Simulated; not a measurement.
MgIn₂O₄ (Imma): the band gap by level of theory

All numbers come from a plane-wave code. The values are computed, non-magnetic, and not measurements.

A 14-atom cell of MgIn₂O₄ (Imma) from a materials database, relaxed with r2SCAN. It is orthorhombic, Imma (No. 74); a = 6.240 Å, b = 6.359 Å, c = 8.845 Å in the conventional setting, 12.53 Å³ an atom. Around Mg lie 6 O at 2.11–2.12 Å; around In lie 4 O at 2.07–2.08 Å; around In lie 6 O at 2.15–2.17 Å; around O lie 2 In at 2.07–2.15 Å and 2 Mg at 2.12 Å; around O lie 3 In at 2.08–2.17 Å and 1 Mg at 2.11 Å.

```xyz
14
Lattice="-3.1200 3.1793 4.4227 3.1200 -3.1793 4.4227 3.1200 3.1793 -4.4227" Properties=species:S:1:pos:R:3 pbc="T T T"
Mg    1.5600    1.5897    2.2114
Mg   -1.5600    1.5897    2.2114
In    0.0000    4.7690    1.1576
In    3.1200   -1.5897    3.2652
In    3.1200    0.0000    0.0000
In    0.0000    0.0000    4.4227
O     3.1200    0.1537    2.1476
O     3.1200    3.0257    2.1476
O     1.6491    1.5897    0.1053
O    -1.4710    1.5897    4.3175
O     4.5910    1.5897    0.1053
O     1.4710    1.5897    4.3175
O     0.0000    0.1537    2.2751
O     0.0000    3.0257    2.2751
```

Relaxed lattice by functional, symmetry kept:
```tsv
functional	k mesh	a (Å)	b (Å)	c (Å)	volume (Å³/atom)
PBE	6×6×6	6.317	6.432	8.951	12.99
r2SCAN	6×6×6	6.240	6.359	8.845	12.53
PBEsol	6×6×6	6.240	6.360	8.851	12.54
```

Gaps on the r2SCAN cell, each the least over its mesh and the special points:
```
  level  k mesh  gap (eV)    kind  edges  least direct gap (eV)
    PBE   6×6×6      1.49  direct      Γ                   1.49
PBE+SOC   6×6×6      1.49  direct      Γ                   1.49
 r2SCAN   6×6×6      2.01  direct      Γ                   2.01
  HSE06   4×4×4      2.97  direct      Γ                   2.97
   PBE0   4×4×4      3.67  direct      Γ                   3.67
```
PBE: smearing of 0.02 eV; the others have fixed occupations.
Wave cutoffs: 420 eV, 500 eV (r2SCAN).

With HSE06 the gap is 2.97 eV and direct, at Γ. Spin-orbit coupling changes the PBE gap by +0.001 eV, to 1.49 eV.

r2SCAN covers 36 % of the step from PBE to HSE06. For gaps to 0.1 eV, spin-orbit coupling (up to 0.001 eV on PBE's least or direct gap) can be left out. Among these functionals the gap stays direct.

r2SCAN (ground state on 6×6×6): The clamped-ion dielectric constant comes out as 3.92, 4.04 and 4.00 along x, y and z. Born charges, averaged over directions: Mg +2.16, In +3.06 to +3.19, O -2.16 to -2.04 e. The program notes that the ground state's band table doesn't vouch for all the bands that the response reads.

Only the levels marked +SOC include spin-orbit coupling.

The meshes of the hybrids are coarse, so their gaps aren't converged to the digits shown.

Timing: 9 timed runs behind this (inputs of 14 atoms) took 8.3 s to 4 min of wall time each (median 42 s), on one NVIDIA H100 GPU, with 2 threads of AMD EPYC 7R13 (Zen 3). For example: r2SCAN single point, 8.3 s; PBE relaxation, 18 s; PBE band structure, 20 s; PBEsol relaxation, 46 s; PBE0 single point, 98 s; HSE06 single point, 2 min. Each time covers all that its run computed. The hosts were shared with other jobs. The program was a development build.
